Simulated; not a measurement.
**¹⁷O NMR of the central transition in SnO₂**

Cell: a computed structure from the Materials Project (it need not be an observed phase), ions relaxed with r2SCAN at fixed cell.

```cif
data_SnO2
_symmetry_space_group_name_H-M 'Pnnm'
_symmetry_Int_Tables_number 58
_cell_length_a 4.7880
_cell_length_b 4.8666
_cell_length_c 3.2409
_cell_angle_alpha 90.000
_cell_angle_beta 90.000
_cell_angle_gamma 90.000
loop_
_atom_site_label
_atom_site_type_symbol
_atom_site_symmetry_multiplicity
_atom_site_Wyckoff_symbol
_atom_site_fract_x
_atom_site_fract_y
_atom_site_fract_z
Sn Sn 2 a 0.5000 0.5000 0.5000
O O 4 g 0.3050 0.3087 0.0000
```

One atom of each set is listed.

The numbers come from a DFT calculation (r2SCAN, plane waves and PAW, scalar-relativistic, 500 eV cutoff, Γ-centred 7×7×10 k-points, Fermi–Dirac smearing 0.01 eV).

¹⁷O has I = 5/2 and Q = -25.58 mb (Pyykkö 2018); at 9.4 T its Larmor frequency is ν₀ = 54.3 MHz. Only the quadrupole interaction is simulated: positions count from each site's isotropic chemical shift, and J coupling is left out, as are shift anisotropy and dipolar coupling, which fast spinning averages.

Problem. What does the ¹⁷O spectrum (fast magic-angle spinning) show for each site?

Solution. 

```json
{"site": "O", "first shell": "3 Sn at 2.09–2.10 Å", "C_Q (MHz)": "6.79", "η": "0.10", "P_Q (MHz)": "6.80", "δ_QIS (ppm)": "-94.3", "breadth (kHz)": "11.3"}
```

δ_QIS = −(ν_Q²/30ν₀²)[I(I+1) − 3/4](1 + η²/3) × 10⁶ ppm with ν_Q = 3|C_Q|/[2I(2I−1)]; it falls as 1/B₀² in ppm, and the breadth as 1/B₀ in kHz.

At O V_zz stands upright on the plane through its three neighbours (within 1°).

At this cell the r2SCAN pressure is -8 GPa, so with r2SCAN the cell would shrink if it were relaxed. The entry's cell may itself be off. Without spin–orbit coupling (the program notes it for Sn) the gradients can shift by some per cent, and by up to a factor of two, as the program warns.

Time and hardware: the run behind this (6 atoms in its input) needed 3.5 min on one thread of Arm Neoverse N1, with a peak memory of 0.74 GiB. Command: `dft run input.yaml --threads 1 --pin off --max-ram 3072MiB --backend cpu --events-out ev --progress --plain --runs-dir out`. The host was shared, so the time is rough. The program was a development build.
